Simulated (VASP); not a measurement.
# GaAs (P6_3mc) in VASP: notebook, part 2 of 2

VASP 6.6.1.

## Step 3: Dielectric tensor, LDA

Contents of INCAR:

```
SYSTEM = GaAs
ALGO = Normal
EDIFF = 1E-8
ENCUT = 600
GGA = CA
ISIF = 2
ISMEAR = 0
KPAR = 2
LASPH = .TRUE.
LCHARG = .FALSE.
LEPSILON = .TRUE.
LREAL = .FALSE.
LWAVE = .FALSE.
NELM = 80
PREC = Accurate
SIGMA = 0.03
```

Contents of KPOINTS:

```
k-points
0
G
  15 15 7
  0 0 0
```

Contents of POSCAR:

```
GaAs                                    
1.0
    3.9531920305      0.0000000000     -0.0000000000
   -1.9765960152      3.4235647244      0.0000000000
    0.0000000000     -0.0000000000      6.5209259710
  Ga              As            
     2     2
Direct
     0.3333333300000021    0.6666666699999979    0.0000744858917404
     0.6666666699999979    0.3333333300000021    0.5000744858917403
     0.3333333300000021    0.6666666699999979    0.3739255141082620
     0.6666666699999979    0.3333333300000021    0.8739255141082620
```

Potentials or basis: VASP PAW LDA potentials, release 64 (Ga_d, As).

Launch:

```bash
$ cat potpaw_LDA.64/Ga_d/POTCAR potpaw_LDA.64/As/POTCAR > POTCAR
$ mpirun -np 2 vasp_std > vasp.out
```

OUTCAR:

```text
SYSTEM = GaAs
   EDIFF = 1E-8
   ENCUT = 600
   GGA = CA
   ISIF = 2
   ISMEAR = 0
   LASPH = .TRUE.
   LEPSILON = .TRUE.
   LREAL = .FALSE.
   NELM = 80
   PREC = Accurate

 ion  position               nearest neighbor table
   1  0.333  0.667  0.000-   4 2.43   4 2.43   4 2.43   3 2.44
   2  0.667  0.333  0.500-   3 2.43   3 2.43   3 2.43   4 2.44
   3  0.333  0.667  0.374-   2 2.43   2 2.43   2 2.43   1 2.44
   4  0.667  0.333  0.874-   1 2.43   1 2.43   1 2.43   2 2.44

  LATTYP: Found a hexagonal cell.
 ALAT       =     3.9531920305
 C/A-ratio  =     1.6495343309

  Lattice vectors:

 A1 = (   3.9531920305,   0.0000000000,   0.0000000000)
 A2 = (  -1.9765960152,   3.4235647244,   0.0000000000)
[... 865 lines left out ...]
          14.721152     0.000000     0.000000
           0.000000    14.721152     0.000000
           0.000000    -0.000000    13.999482
 ------------------------------------------------------

 PIEZOELECTRIC TENSOR (including local field effects)  for field in x, y, z        (e  Angst)
          XX          YY          ZZ          XY          YZ          ZX
  --------------------------------------------------------------------------------
  x     0.00000     0.00000     0.00000    -0.00000     0.00000     2.34129
  y     0.00000     0.00000    -0.00000    -0.00000     2.34128     0.00000
  z     2.32248     2.32248    -5.06596     0.00000     0.00000     0.00000

 PIEZOELECTRIC TENSOR (including local field effects)  for field in x, y, z        (C/m^2)
          XX          YY          ZZ          XY          YZ          ZX
  --------------------------------------------------------------------------------
  x     0.00000     0.00000     0.00000    -0.00000     0.00000     0.42504
  y     0.00000     0.00000    -0.00000    -0.00000     0.42504     0.00000
  z     0.42163     0.42163    -0.91968     0.00000     0.00000     0.00000

 BORN EFFECTIVE CHARGES (including local field effects) (in |e|, cummulative output)
 ---------------------------------------------------------------------------------
 ion    1
    1     1.91170     0.00000     0.00000
    2     0.00000     1.91170     0.00000
    3    -0.00000    -0.00000     2.11985
 ion    2
    1     1.91170     0.00000    -0.00000
    2     0.00000     1.91170    -0.00000
    3     0.00000     0.00000     2.11985
 ion    3
    1    -1.91170    -0.00000     0.00000
    2    -0.00000    -1.91170     0.00000
    3    -0.00000     0.00000    -2.11985
 ion    4
    1    -1.91170    -0.00000    -0.00000
    2    -0.00000    -1.91170    -0.00000
    3     0.00000     0.00000    -2.11985
```

OSZICAR:

```text
N       E                     dE             d eps       ncg     rms          rms(c)
[... 13 lines left out ...]
RMM:   7    -0.334069926727E+01   -0.16813E-04   -0.13735E-04  9278   0.683E-02    0.608E-03
RMM:   8    -0.334136842584E+01   -0.66916E-03   -0.34749E-05  8521   0.236E-02    0.121E-03
RMM:   9    -0.334133711861E+01    0.31307E-04   -0.15528E-06  9385   0.943E-03    0.693E-04
RMM:  10    -0.334131745806E+01    0.19661E-04    0.74879E-07  9399   0.334E-03    0.147E-04
RMM:  11    -0.334132667961E+01   -0.92216E-05    0.10083E-06  9131   0.132E-03    0.584E-05
RMM:  12    -0.334132368590E+01    0.29937E-05   -0.36235E-07  8662   0.575E-04    0.215E-05
RMM:  13    -0.334132487016E+01   -0.11843E-05    0.16521E-07  7246   0.290E-04    0.118E-05
RMM:  14    -0.334132397838E+01    0.89178E-06   -0.34005E-07  4868   0.161E-04    0.323E-06
```

stdout:

```text
POSCAR found type information on POSCAR GaAs
 POSCAR found :  2 types and       4 ions
 scaLAPACK will be used
 LDA part: xc-table for (Slater(with rela. corr.)+CA(PZ))
 , standard interpolation
 POSCAR, INCAR and KPOINTS ok, starting setup
 FFT: planning ... GRIDC
 FFT: planning ... GRID_SOFT
 FFT: planning ... GRID
 WAVECAR not read
 entering main loop
 Linear response reoptimize wavefunctions to high precision
 Linear response G [H, r] |phi>, progress :
  Direction:   1
 Linear response G [H, r] |phi>, progress :
  Direction:   2
 Linear response G [H, r] |phi>, progress :
  Direction:   3
 Linear response to external field (no local field effect), progress :
  Direction:   1
 dielectric tensor                  component  1 :    12.668    -5.884    -1.969
 Linear response to external field (no local field effect), progress :
  Direction:   2
 dielectric tensor                  component  2 :    -5.883    18.300    -1.955
 Linear response to external field (no local field effect), progress :
  Direction:   3
 dielectric tensor                  component  3 :    -1.972    -1.952    14.773
 Linear response to external field, progress :
  Direction:   1
 dielectric tensor                  component  1 :    14.721    -0.627     0.001
 Linear response to external field, progress :
  Direction:   2
 dielectric tensor                  component  2 :    -2.324    14.721     0.001
 Linear response to external field, progress :
  Direction:   3
 dielectric tensor                  component  3 :    -1.919    -1.897    13.999
 Born effective charges drift removed
```

It took 35 min on 2 MPI ranks of Intel Xeon Platinum 8175M at 2.50GHz (Skylake/Cascade Lake), shared host; peak memory 2 GiB.

What came out:

```
Band gap on the k mesh                  : 0.51 eV, direct
Electronic dielectric tensor (diagonal) : 14.72, 14.72, 14.00
Born charges (mean of the diagonal)     : Ga +1.98; As -1.98 e
```

Electronic dielectric tensor:
```
14.72  0.00  0.00
 0.00 14.72  0.00
 0.00  0.00 14.00
```

Born effective charge tensors (e):
atom 1, Ga
```
1.91 0.00 0.00
0.00 1.91 0.00
0.00 0.00 2.12
```
atom 2, Ga
```
1.91 0.00 0.00
0.00 1.91 0.00
0.00 0.00 2.12
```
atom 3, As
```
-1.91  0.00  0.00
 0.00 -1.91  0.00
 0.00  0.00 -2.12
```
atom 4, As
```
-1.91  0.00  0.00
 0.00 -1.91  0.00
 0.00  0.00 -2.12
```

Caveat: the gap is small at this level, which inflates the dielectric constant; an odd mesh through Γ misses points on the zone boundary, where band edges often lie.
